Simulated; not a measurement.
A 2-atom cell of SnS started from a crystallographic database: a one-shot G0W0 calculation (G0W0@PBE with 357 empty bands, a screening cutoff of 220 eV and a 4×4×4 mesh). The geometry is the r2SCAN+rVV10 minimum.

input.yaml:
```yaml
crystal:
  lattice:
    - [0.0, 2.888428336, 2.888428336]
    - [2.888428336, 0.0, 2.888428336]
    - [2.888428336, 2.888428336, 0.0]
  atoms:
    - { symbol: Sn, position: [0.5, 0.5, 0.5] }
    - { symbol: S, position: [0.0, 0.0, 0.0] }
kpoints:
  mp_grid: { grid: [4, 4, 4] }
hamiltonian:
  xc: pbe
scf:
  occupations: { method: fixed }
gw:
  n_empty_bands: 357
  ecut_chi: 220
  qp_bands: [v2, c2]
  qp_kpoints: band_edges
  screening: { model: contour_deformation }
```

Command: `dft run input.yaml --threads 2 --pin off --max-ram 2211MiB --backend cpu --events-out ev --progress --plain --runs-dir out`.

The log, with set-up remarks and timings taken out:
```
Functional definition: PBE
Crystal: 2 atoms, lattice volume = 48.196 Å³
Basis set: ecut = 420 eV, 941 PW (Γ)
Bands: 14, of which v1, the nominal top of the filled ones, is band 10 counted from 1 (9 counted from 0)
Symmetry: 48 space group operations
Space group: Fm-3m (ITA 225)
k-points: 8 of 64
preconditioner: auto → none  [insulator: Δε(μ)=0.695 eV  ℏωp=23.9 eV]
SCF converged after 6 iterations
Free energy (F): -6927.137988 eV
Fermi energy:    8.807136 eV
--- Per-component energies (eV) ---
  E_band       = -98.876619
  E_kinetic    = 290.644364
  E_local      = -1045.910313
  E_nonlocal   = -4.043636
  E_hartree    = 599.421420
  E_xc         = -480.165413
  E_vxc        = -183.712046
  E_paw        = -4733.216275
  E_vpaw       = -354.699170
  E_ewald      = -1553.868135
--- G₀W₀: contour deformation, 8 samples at zero and on the imaginary axis and 1 off it, 64 q-points, 357 empty bands' worth ---
    ik  band        ε_KS         Σx   Σc(E_QP)       V_xc       Z   E_QP_lin       E_QP  E_QP is
     2     9      6.3522   -17.7144     2.3269   -14.9449  0.6946     5.8799     5.9097  root
     2    10      8.8071   -10.7974    -0.9047   -11.3918  0.7362     8.4904     8.4968  root
     2    11      9.4805   -13.8300    -2.7963   -16.3244  0.7165     9.1820     9.1786  root
     2    12     10.2574    -8.1307    -3.9677   -11.9323  0.7285    10.0932    10.0913  root
     3     9      5.3849   -16.9876     2.7026   -13.8671  0.6610     4.9459     4.9671  root
     3    10      7.0012   -15.9128     1.0789   -14.3534  0.6490     6.6053     6.5207  root ?
     3    11     10.9437    -9.7770    -4.0683   -13.6839  0.6882    10.7849    10.7823  root
     3    12     12.7400    -5.0379    -4.5391    -9.3437  0.7180    12.5108    12.5066  root
     5     9      6.2379   -17.4496     2.3056   -14.6945  0.7022     5.7863     5.7884  root
     5    10      8.2024   -15.2271     0.2788   -14.5507  0.7175     7.7905     7.8047  root
     5    11     10.0012    -9.8556    -3.6527   -13.3055  0.7225     9.8005     9.7984  root
     5    12     10.7617    -8.6644    -4.1002   -12.6162  0.7105    10.6149    10.6133  root
     7     9      3.6519   -16.2707     3.4994   -12.4105  0.6242     3.2767     3.2912  root
     7    10      7.7111   -17.2211     1.1520   -15.6601  0.6971     7.2848     7.3021  root
     7    11     10.5862    -8.5042    -4.1085   -12.4457  0.7166    10.4210    10.4192  root
     7    12     13.2336    -7.9869    -5.0658   -12.9111  0.7010    13.0889    13.0920  root
```

The points are ik 2 = (0, 0, -1/2) (L), ik 3 = (0, 1/4, 1/4), ik 5 = (0, 1/4, -1/4), ik 7 = (1/4, -1/2, -1/4) (W); band 10 is the last filled one.

The quasiparticle gap on this mesh is 0.68 eV (direct at L), against 0.67 eV from PBE: +0.01 eV. Renormalisation factors Z lie between 0.62 and 0.74. The G0W0 figures hold for the stated bands, cutoff and mesh and aren't extrapolated.

No spin polarisation and no zero-point or thermal motion.

No spin-orbit coupling is included; it can move band edges with weight on the heavy atoms by tenths of an eV.

For so narrow a gap this mesh doesn't settle the screening, and the bands and cutoff are finite.

Time and hardware: 4 timed runs behind this (inputs of 2 atoms) took 1.1 to 52 s of wall time each, on 2 threads (processor not recorded). Of these: PBE band structure, 1.1 s; r2SCAN+rVV10 relaxation, 9.5 s. Each time covers all that its run computed. The program was a development build.
